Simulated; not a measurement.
Density of states of LiNbO3 (C2/m, a = 5.040 Å, b = 9.671 Å, c = 5.054 Å, α = 90.00°, β = 101.51°, γ = 90.00°), in states per eV and primitive cell, averaged over bins of 0.4 eV. The calculation used an electronic-structure code, DFT r2SCAN, scalar-relativistic, plane waves, PAW.

Plane waves to 500 eV, a k mesh through Γ of 6×6×6 on the computed 10-atom cell and Gaussian smearing (0.02 eV); no spin polarisation.

The cell is relaxed at this level. The states (both spins) are summed by tetrahedra on a 9×9×9 mesh at the self-consistent density. Energies are bin centres; the table starts no lower than −8 eV and ends at 6 eV, or lower where the solved bands end.

The gap is 4.11 eV at this level, with the zero inside it.

| E − E_F (eV) | total | O 2p | Nb 4d | O 2s | Li 2s |
| --- | --- | --- | --- | --- | --- |
| -6.55 | 5.42 | 3.38 | 1.81 | 0.04 | 0.10 |
| -6.15 | 9.69 | 6.33 | 2.93 | 0.11 | 0.11 |
| -5.75 | 8.15 | 5.56 | 2.16 | 0.16 | 0.04 |
| -5.35 | 6.80 | 4.86 | 1.52 | 0.14 | 0.02 |
| -4.95 | 5.79 | 4.38 | 1.04 | 0.14 | 0.04 |
| -4.55 | 5.68 | 4.52 | 0.80 | 0.12 | 0.04 |
| -4.15 | 5.22 | 4.26 | 0.64 | 0.11 | 0.03 |
| -3.75 | 6.71 | 5.77 | 0.54 | 0.12 | 0.06 |
| -3.35 | 8.89 | 8.06 | 0.46 | 0.08 | 0.05 |
| -2.95 | 9.98 | 9.35 | 0.29 | 0.05 | 0.04 |
| -2.55 | 13.52 | 12.88 | 0.26 | 0.04 | 0.05 |
| -2.15 | 4.15 | 3.97 | 0.07 | 0.01 | 0.01 |
| -1.75 | 0.00 | 0.00 | 0.00 | 0.00 | 0.00 |
| -1.35 | 0.00 | 0.00 | 0.00 | 0.00 | 0.00 |
| -0.95 | 0.00 | 0.00 | 0.00 | 0.00 | 0.00 |
| -0.55 | 0.00 | 0.00 | 0.00 | 0.00 | 0.00 |
| -0.15 | 0.00 | 0.00 | 0.00 | 0.00 | 0.00 |
| 0.25 | 0.00 | 0.00 | 0.00 | 0.00 | 0.00 |
| 0.65 | 0.00 | 0.00 | 0.00 | 0.00 | 0.00 |
| 1.05 | 0.00 | 0.00 | 0.00 | 0.00 | 0.00 |
| 1.45 | 0.00 | 0.00 | 0.00 | 0.00 | 0.00 |
| 1.85 | 0.00 | 0.00 | 0.00 | 0.00 | 0.00 |
| 2.25 | 8.90 | 1.59 | 6.94 | 0.05 | 0.12 |
| 2.65 | 6.34 | 1.46 | 4.61 | 0.02 | 0.06 |
| 3.05 | 6.29 | 1.55 | 4.36 | 0.04 | 0.06 |
| 3.45 | 7.36 | 2.21 | 4.56 | 0.07 | 0.11 |
| 3.85 | 1.10 | 0.39 | 0.63 | 0.01 | 0.02 |
| 4.25 | 0.00 | 0.00 | 0.00 | 0.00 | 0.00 |
| 4.65 | 0.00 | 0.00 | 0.00 | 0.00 | 0.00 |
| 5.05 | 0.09 | 0.00 | 0.00 | 0.02 | 0.03 |
| 5.45 | 1.03 | 0.10 | 0.30 | 0.18 | 0.22 |

The columns after the total are the main Löwdin projections on the occupied valence shells of the potentials; 4 others are left out. The rest of the total lies in those, in shells that are empty in the free atom, which aren't projected, and between the atoms.

This form isn't the usual stable structure of the compound.

Cost: 1 run of about 4 core-minutes, on Intel Xeon Platinum 8375C (Ice Lake) (shared hosts).